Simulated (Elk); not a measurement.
ZrB2: equation of state with PBE

The system is ZrB2.

```xyz
3
Lattice="3.1700 0.0000 0.0000 -1.5850 2.7453 0.0000 0.0000 0.0000 3.5330" Properties=species:S:1:pos:R:3 pbc="T T T"
Zr    0.0000    0.0000    0.0000
B     1.5850    0.9151    1.7665
B     0.0000    1.8302    1.7665
```

```yaml
Program: Elk 11.2.3 (patched build)
Task: equation of state
Functional: PBE
Potentials_or_basis: APW+lo converged
rgkmax: 10
k_mesh: 10 × 10 × 8
Occupations: fermi-dirac, width 0.05 eV
Spin: no spin polarisation
```

```yaml
Equilibrium_volume: 10.29 Å³/atom
Bulk_modulus_at_fixed_shape_and_positions: 239 GPa
Pressure_derivative_of_the_bulk_modulus: 3.9
```

Energy against volume, from the lowest point:
```tsv
volume (Å³/atom)	energy (meV/atom)
9.634	34.13
9.839	15.43
10.044	4.29
10.249	0.00
10.454	1.91
10.659	9.46
10.864	22.11
```

All runs of the series together: 7.9 min on 4 threads of Intel(R) Xeon(R) Platinum 8488C (Sapphire Rapids), with other jobs on the host.

Caveat: the cell was scaled at fixed shape and fractional positions, which overstates the stiffness of a crystal with free parameters, most of all of layers and chains.
